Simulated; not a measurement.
# TaRu, one cell by several methods

```
Ta Ru
1.0
     3.03251    0.00000    0.00000
     0.00000    3.03251    0.00000
     0.00000    0.00000    3.36625
Ta Ru
1 1
Cartesian
  1.5163 1.5163 1.6831
  0.0000 0.0000 0.0000
```

Atom numbers follow the list: Ta1, Ru2.

Conventional cell: a = 3.033 Å, b = 3.033 Å, c = 3.366 Å, α = 90.00°, β = 90.00°, γ = 90.00°. Ta (atom 1) has 8 Ru at 2.73 Å and 4 Ta at 3.03 Å as nearest neighbours. Ru (atom 2) has 8 Ta at 2.73 Å and 4 Ru at 3.03 Å as nearest neighbours.

The cell is COD entry 1523017, as deposited and not checked against the literature; nothing was relaxed. The listed cell was then made from it by scaling, straining or moving an atom.

Spin polarisation is left out, and whether a magnetic state lies lower isn't shown here.

No spin–orbit coupling, which matters for the heavy atoms here.

Methods: DFT, PBE, PAW with the program's default frozen-core files, scalar-relativistic; DFT, PBE, all-electron LAPW, scalar-relativistic.

For PAW: a Γ-centred 13×13×12 k mesh, Fermi–Dirac smearing of 0.08 eV, cutoff 420 eV, no spin polarisation. LAPW targets a basis error of 0.25 meV/atom. The runs share mesh, smearing and spin set-up. Plane-wave (PAW) pressures include the program's estimate of the Pulay term.

Stress and pressure are positive in compression.

The change that made this cell: volume scaled by 0.98.

PAW results:

```tsv
quantity	PAW
pressure (GPa)	8.87
stress xx (GPa)	8.50
stress zz (GPa)	9.61
```

What does LAPW (all electrons) give for the same quantities?


| quantity | LAPW |
| --- | --- |
| pressure (GPa) | 8.94 |
| stress xx (GPa) | 8.55 |
| stress zz (GPa) | 9.71 |

Cost: of two timed runs behind this (inputs of 2 atoms), the shorter took 7.9 s of wall time and the longer 1.8 min, on one thread (processor not recorded). The program was a development build.
